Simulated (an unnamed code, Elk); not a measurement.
# Core levels of Bi

```yaml
crystal:
  lattice:
    - [4.53900, 0.00000, 0.00000]
    - [-2.26950, 3.93089, 0.00000]
    - [0.00000, 0.00000, 11.82900]
  atoms:
    - { symbol: Bi, position: [0.33333, 0.66667, 0.25000] }
    - { symbol: Bi, position: [0.66667, 0.33333, 0.75000] }
```

Atom numbers follow the list: Bi1, Bi2.

The conventional cell has a = 4.539 Å, b = 4.539 Å, c = 11.829 Å, α = 90.00°, β = 90.00°, γ = 120.00°.

The geometry is COD entry 9011614, unchecked; take it as a test cell.

The calculation used DFT, PBE, all-electron APW+lo, Dirac cores, scalar-relativistic bands in Elk 11.2.3 with local patches.

Settings: a Γ-centred 7×7×3 k mesh, Fermi–Dirac smearing of 0.0544 eV, R·Kmax = 8 on the mean sphere radius, lmax = 10, no spin polarisation; the unnamed code's LAPW agrees with Elk's plain run of this crystal in finding no gap (where the two part, Elk's levels and gaps are left out).

Levels are Kohn–Sham eigenvalues in eV below the Fermi level. Cores are solved by the Dirac equation on point nuclei, without Breit or QED terms; the bands are scalar-relativistic. These are initial-state values: measured binding energies are usually larger (except deep s levels of the heaviest atoms), while splittings and shifts carry over better.

Bi1 (sphere radius 2.80 bohr, 80.87 e inside): 1s 90518.9, 2s 16245.5, 2p1/2 15605.7, 2p3/2 13285.5, 3s 3917.8, 3p1/2 3629.3, 3p3/2 3109.8, 3d3/2 2638.2, 3d5/2 2528.1, 4s 896.04, 4p1/2 770.67, 4p3/2 642.63, 4d3/2 439.08, 4d5/2 415.19, 4f5/2 151.06, 4f7/2 145.56, 5s 153.17, 5p1/2 109.74, 5p3/2 85.09

(1) What are the spin–orbit splittings of the core shells of Bi1?

Shifts from these values (positive: deeper below the Fermi level) under changes of the run:

| change | Bi1 1s (eV) | Bi1 5p3/2 (eV) |
| --- | --- | --- |
| functional PBEsol | -30.76 | -0.06 |
| volume scaled by 0.97 | 0.00 | 0.00 |
| volume scaled by 1.06 | -0.01 | -0.01 |
| volume scaled by 0.9405 | +0.01 | +0.01 |
| volume scaled by 1.03 | 0.00 | 0.00 |
| functional LDA | -70.62 | -0.14 |
| volume scaled by 0.94 | +0.01 | +0.01 |
| volume scaled by 0.98 | 0.00 | 0.00 |
| volume scaled by 1.01 | 0.00 | 0.00 |
| volume scaled by 1.04 | 0.00 | 0.00 |
| volume scaled by 0.96 | 0.00 | 0.00 |
| volume scaled by 0.99 | 0.00 | 0.00 |
| volume scaled by 1.02 | 0.00 | 0.00 |

## Answers

(1) 2p 2320.2 eV, 3p 519.5 eV, 3d 110.1 eV, 4p 128.0 eV, 4d 23.9 eV, 4f 5.5 eV, 5p 24.6 eV.

Wall time of the runs with 2 atoms in the input: unnamed code, 6.2 s. They ran on one thread of Arm Neoverse N1 or Arm Neoverse V1 (where recorded). Each time covers all that its run computed. Some hosts were shared with other jobs. The unnamed code was a development build.
